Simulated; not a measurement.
Runs of the program on CaZn. It takes space group Fm-3m (No. 225, cubic). Conventional cell: a = 6.177 Å, b = 6.177 Å, c = 6.177 Å, α = 90.00°, β = 90.00°, γ = 90.00°. Zn (site symmetry m-3m) is surrounded by 6 Ca at 3.09 Å. Ca (site symmetry m-3m) has 6 Zn at 3.09 Å as nearest neighbours. The cell comes from a database or a generator and needn't be the stable form of this composition.

```tsv
level	cutoff (eV)	gap on the mesh (eV)	pressure (GPa)
PBE0	420	none	0.3
r2SCAN	500	none	(b)
LDA	420	none	(a)
HSE06	420	none	0.5
r2SCAN0	500	none	0.0
```

Alike in all rows: task projected density of states; potentials or basis built-in PAW; no spin polarisation; cell as given; k mesh 4 × 4 × 4; smearing fermi-dirac 0.05 eV; the mesh is coarse, so values aren't converged.

**Question.** Estimate the missing entries.

**Answer.** (a) -3.1; (b) -0.7.

Caveats: all runs use coarse meshes; the PAW data sets come from PBE, with cores solved anew for the run's functional, which leaves a small shift of forces and pressure; the thresholds are loose for stress (some runs).

A gap of «none» marks a metal or a gap under the smearing width.

Timing: 5 timed runs behind this (inputs of 2 atoms) needed 0.72 to 14 s of wall time each (median 8.9 s), on 2 threads of Arm Neoverse V2. Launch command: `dft run input.yaml --threads 2 --pin off --max-ram 5632MiB --backend cpu --events-out ev --progress --plain --runs-dir out`. The hosts were shared, and the program was a development build.
